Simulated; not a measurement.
## LiPd: levels along high-symmetry lines

```xyz
2
Lattice="2.9860 0.0000 0.0000 0.0000 2.9860 0.0000 0.0000 0.0000 2.9860" Properties=species:S:1:pos:R:3 pbc="T T T"
Li    0.0000    0.0000    0.0000
Pd    1.4930    1.4930    1.4930
```

Atoms are numbered in the order listed.

The geometry is COD entry 1538004, unchecked; take it as a test cell.

Spin polarisation is left out, and whether a magnetic state lies lower isn't shown here.

Method: DFT, LDA, all-electron LAPW, scalar-relativistic.

Numerical set-up: a Γ-centred 12×12×12 k mesh, Fermi–Dirac smearing of 0.03 eV, basis error target 0.25 meV/atom, no spin polarisation.

Points in fractions of the reciprocal vectors of this cell: Γ (0, 0, 0), X (0, 0.5, 0), M (0.5, 0.5, 0), R (0.5, 0.5, 0.5). The path joins them by straight lines in the order Γ–X–M–Γ–R–X–R–M; legs that retrace an earlier one aren't tabulated. Energies are in eV from the Fermi level.

Question: Metal or insulator at this level of theory?

Answer: No gap opens: metallic or semimetallic.

Question: Tabulate bands 12 to 18, counted from the lowest band of the run, along the path.

Answer: 
```
k (1/Å)  point  band 12  band 13  band 14  band 15  band 16  band 17  band 18
   0.00      Γ    -3.29    -3.29    -0.77    -0.77    -0.77     8.81     8.81
   0.15           -3.28    -3.24    -0.83    -0.83    -0.76     8.35     8.96
   0.30           -3.23    -3.08    -0.98    -0.98    -0.75     7.29     9.40
   0.45           -3.17    -2.77    -1.20    -1.20    -0.73     5.99    10.10
   0.60           -3.09    -2.24    -1.42    -1.42    -0.71     4.65    10.99
   0.75           -3.02    -1.61    -1.61    -1.50    -0.69     3.34    12.05
   0.90           -2.98    -1.73    -1.73    -0.68    -0.60     2.12    13.23
   1.05      X    -2.96    -1.77    -1.77    -0.67     0.02     1.39    13.24
   1.20           -2.91    -1.92    -1.76    -0.72     0.16     1.40    12.52
   1.35           -2.75    -2.24    -1.73    -0.84     0.46     1.41    11.67
   1.50           -2.60    -2.41    -1.67    -1.02     0.78     1.43    10.42
   1.65           -2.93    -1.84    -1.61    -1.20     1.04     1.44     8.71
   1.80           -2.93    -1.56    -1.36    -1.09     1.22     1.44     7.23
   1.95           -2.82    -1.52    -1.47    -0.37     1.33     1.40     6.12
   2.10      M    -2.78    -1.50    -1.50    -0.03     1.36     1.36     5.69
   2.32           -2.86    -1.49    -1.47    -0.55     0.69     1.99     6.44
   2.53           -2.97    -1.44    -1.37    -1.33    -0.54     3.12     7.64
   2.74           -2.67    -2.02    -1.53    -1.35    -1.23     4.39     8.20
   2.95           -2.80    -2.57    -1.60    -1.19    -1.06     5.74     8.38
   3.17           -3.09    -2.97    -1.21    -1.00    -0.91     7.10     8.54
   3.38           -3.24    -3.21    -0.88    -0.84    -0.81     8.28     8.72
   3.59      Γ    -3.29    -3.29    -0.77    -0.77    -0.77     8.81     8.81
   3.85           -3.20    -3.20    -0.90    -0.87    -0.87     8.42     8.42
   4.11           -2.91    -2.91    -1.20    -1.16    -1.16     7.64     7.64
   4.37           -2.50    -2.50    -1.58    -1.58    -1.33     6.95     6.95
   4.63           -2.46    -2.46    -1.54    -1.54    -0.40     6.53     6.53
   4.89           -2.94    -2.94    -0.88    -0.88     1.74     6.39     6.39
   5.15           -3.31    -3.31    -0.25    -0.25     4.45     6.45     6.45
   5.41      R    -3.44    -3.44     0.02     0.02     6.53     6.53     6.53
   5.63           -3.37    -3.32    -0.24    -0.08     5.27     5.68     6.99
   5.84           -3.16    -2.99    -0.85    -0.43     3.54     4.30     8.16
   6.05           -2.84    -2.59    -1.53    -1.03     2.35     3.01     9.74
   6.26           -2.66    -2.47    -2.13    -1.32     1.74     1.89    10.31
   6.48           -2.58    -2.29    -2.12    -1.03     0.97     1.49    11.07
   6.69           -2.86    -1.94    -1.87    -0.77     0.30     1.41    12.15
   6.90      X    -2.96    -1.77    -1.77    -0.67     0.02     1.39    13.24
   8.39      R    -3.44    -3.44     0.02     0.02     6.53     6.53     6.53
   8.54           -3.38    -3.38    -0.16     0.02     6.04     6.04     6.43
   8.69           -3.20    -3.20    -0.64     0.01     5.09     5.09     6.21
   8.84           -2.90    -2.90    -1.25     0.00     4.08     4.08     6.02
   8.99           -2.52    -2.52    -1.86    -0.01     3.12     3.12     5.87
   9.14           -2.35    -2.08    -2.08    -0.03     2.27     2.27     5.77
   9.29           -2.67    -1.68    -1.68    -0.03     1.62     1.62     5.71
   9.44      M    -2.78    -1.50    -1.50    -0.03     1.36     1.36     5.69
```

The run behind this (2 atoms in its input) needed 20 s (wall time) on one thread of Arm Neoverse V2, with a peak memory of 0.39 GiB. Command: `dft run input.yaml --threads 1 --pin off --max-ram 3072MiB --backend cpu --events-out ev --progress --plain --runs-dir out`. The host was shared with other jobs. The program was a development build.
